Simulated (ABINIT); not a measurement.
TaAl3:

```xyz
4
Lattice="-1.9206 1.9206 4.2701 1.9206 -1.9206 4.2701 1.9206 1.9206 -4.2701" Properties=species:S:1:pos:R:3 pbc="T T T"
Ta    0.0000    0.0000    4.2701
Al    1.9206    0.0000    2.1351
Al    0.0000    1.9206    2.1351
Al    0.0000    0.0000    0.0000
```

| Item | Value |
| --- | --- |
| Program | ABINIT 10.8.3 (patched build) |
| Task | single point |
| Functional | PBE |
| Potentials or basis | JTH PAW PBE v2.0 |
| Cutoff | 517 eV |
| k mesh | 10 × 10 × 10 |
| Occupations | fermi-dirac, width 0.05 eV |
| Spin | no spin polarisation |

On this cell: pressure 1.5 GPa; largest force under 0.003 eV/Å; band gap on the k mesh none (metal or under the smearing width).

The same run follows on a disturbed copy (atoms moved at random, drawn with an rms of 0.05 Å):

```
CELL_PARAMETERS angstrom
-1.92060 1.92060 4.27010
1.92060 -1.92060 4.27010
1.92060 1.92060 -4.27010
ATOMIC_POSITIONS crystal
Ta 0.49611 0.48527 0.99469
Al 0.25362 0.74723 0.50287
Al 0.74485 0.26540 0.51479
Al 0.98607 0.99450 0.99078
```

**Question.** What changes?

**Answer.** The energy (extrapolated to zero smearing) moves by +13.4 meV/atom; pressure 1.9 GPa; largest force 0.757 eV/Å; band gap on the k mesh none (metal or under the smearing width).

Forces on the atoms (eV/Å):
```
Ta   0.519 -0.397  0.381
Al   0.282 -0.211 -0.323
Al  -0.639  0.174 -0.211
Al  -0.163  0.435  0.153
```

Stress tensor (GPa, compression positive):
```
 2.09 -0.26  0.53
-0.26  2.04  0.18
 0.53  0.18  1.62
```

Time and hardware: of two timed runs behind this (PBE single point; inputs of 4 atoms), the shorter took 2 min of wall time and the longer 9.8 min, on one thread of Arm Neoverse V1. Launch command: `abinit run.abi > log 2>&1`. The hosts were shared with other jobs.
